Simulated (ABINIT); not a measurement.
Runs of ABINIT 10.8.3 (patched build) on CSO. The structure is monoclinic, space group Cm (No. 8). Conventional cell: a = 5.201 Å, b = 7.256 Å, c = 4.245 Å, α = 90.00°, β = 102.67°, γ = 90.00°. S (site symmetry m) has 1 C at 1.56 Å as nearest neighbours. Around O (site symmetry m) lie 1 C at 1.18 Å. Around C (site symmetry m) lie 1 O at 1.18 Å. The cell comes from a database or a generator and needn't be the stable form of this composition.

```tsv
task	level	potentials or basis	k mesh	cutoff (eV)	smearing	k points of the masses	bands of the masses	bands in the sums	broadening (eV)	scissor shift (eV)	gap on the mesh (eV)	pressure (GPa)	largest force (eV/Å)
Berry-phase polarisation	PBEsol	PseudoDojo NC SR PBEsol v0.4.1 standard	5 × 5 × 5	1007	fixed	-	-	-	-	-	-	-0.9	1.08
effective masses	PBEsol	PseudoDojo NC SR PBEsol v0.4.1 standard	5 × 5 × 5	1007	fixed	[[0.4, 0.0, 0.0], [-0.2, 0.0, 0.2]]	[[8, 8], [9, 9]]	-	-	-	-	-0.9	1.08
optical spectrum	LDA	PseudoDojo NC SR LDA v0.4 stringent	8 × 8 × 8	1143	fixed	-	-	16	0.15	1	-	-2.2	1.31
single point	PBEsol	PseudoDojo NC SR PBEsol v0.4.1 standard	5 × 5 × 5	1007	fermi-dirac 0.05 eV	-	-	-	-	-	(a)	-0.9	1.08
single point	LDA	PseudoDojo NC SR LDA v0.4 stringent	5 × 5 × 5	1143	fermi-dirac 0.05 eV	-	-	-	-	-	4.82	-2.2	1.31
```

Alike in all rows: no spin polarisation; cell as given.

Task: Fill in the values left out.

Result: (a) 4.94.

Caveats: forces of over 1 eV/Å show positions far from the minimum, so gaps and moduli don't describe the material at rest; an odd mesh through Γ misses points on the zone boundary, where band edges often lie (some runs); the masses are taken at a mesh point that needn't be the band's extremum (some runs); second-order spectra under a scissor shift are unreliable in this program (some runs); spectra need much finer meshes, so this one isn't converged (some runs); the scissor shift was typed, not computed (some runs); independent-particle spectra lack excitons (some runs).

Timing: 5 timed runs behind this (inputs of 3 atoms) took 1.8 to 24 min of wall time each (median 3.3 min), on one thread of Arm Neoverse V1 or Intel Xeon Platinum 8488C (Sapphire Rapids). Among them: PBEsol single point, 1.8 min; LDA single point, 3.3 min. Each time covers all that its run computed. The hosts were shared with other jobs.
